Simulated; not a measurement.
Runs of the program on ZrPRu. Symmetry: P-62m, No. 189, hexagonal system. The conventional cell has a = 6.454 Å, b = 6.454 Å, c = 3.801 Å, α = 90.00°, β = 90.00°, γ = 120.00°. Ru (site symmetry m2m) has 4 P at 2.47 to 2.49 Å and 2 Ru at 2.73 Å as nearest neighbours. Zr (site symmetry m2m) has 5 P at 2.68 to 2.72 Å and 6 Ru at 2.90 to 3.01 Å as nearest neighbours. P (site symmetry -62m) is surrounded by 6 Ru at 2.47 Å and 3 Zr at 2.68 Å. Around P (site symmetry -6) lie 3 Ru at 2.49 Å and 6 Zr at 2.72 Å. The cell is a database's computed one.

```csv
task,level,cell,k mesh,cutoff (eV),points for each segment of the path,gap on the mesh (eV),pressure (GPa),relaxed volume (Å³/atom),largest force (eV/Å)
band structure,LDA,as given,5 × 5 × 7,420,10,none,(d),-,(a)
band structure,PBEsol,as given,5 × 5 × 7,420,10,none,-4.7,-,0.06
relaxation of cell and atoms,r2SCAN,relaxed,5 × 5 × 7,500,-,none,0.0,15.22,-
single point,PBE0,as given,4 × 4 × 6,420,-,none,-,-,(b)
relaxation of cell and atoms,PBEsol,relaxed,5 × 5 × 7,420,-,none,0.0,14.91,0.01
band structure,r2SCAN,as given,5 × 5 × 7,500,10,none,-0.2,-,0.05
relaxation of cell and atoms,LDA,relaxed,5 × 5 × 7,420,-,none,0.0,(c),-
single point,HSE06,as given,4 × 4 × 6,420,-,none,-,-,0.12
```

Alike in all rows: potentials or basis built-in PAW; no spin polarisation; smearing fermi-dirac 0.05 eV.

Q: Fill in the values left out.

A: (a) 0.10; (b) 0.14; (c) 14.66; (d) -8.6.

Caveats: the PAW data sets come from PBE, with cores solved anew for the run's functional, which leaves a small shift of forces and pressure; the plane-wave basis is chosen anew once the cell has moved, so the energies of steps on either side of that aren't comparable (some runs).

A k mesh can miss the band edges, and the runs leave out spin-orbit coupling on Ru, Zr.

A gap of «none» marks a metal or a gap under the smearing width.

Not every run made on this cell is shown here.

Run times: 8 timed runs behind this (inputs of 9 atoms) took 40 to 93 s of wall time each (median 79 s), on 2 to 4 threads of various AMD EPYC and Intel Xeon processors, plus one NVIDIA H100 GPU for 2 of the runs. Of these: LDA band structure, 40 s on 4 threads; LDA cell relaxation, 59 s on 4 threads; HSE06 single point, 79 s on one NVIDIA H100 GPU, with 2 threads; PBEsol band structure, 79 s on 4 threads; PBE0 single point, 91 s on one NVIDIA H100 GPU, with 2 threads; r2SCAN cell relaxation, 93 s on 4 threads. This isn't a like-for-like benchmark. The hosts were shared with other jobs. The program was a development build.
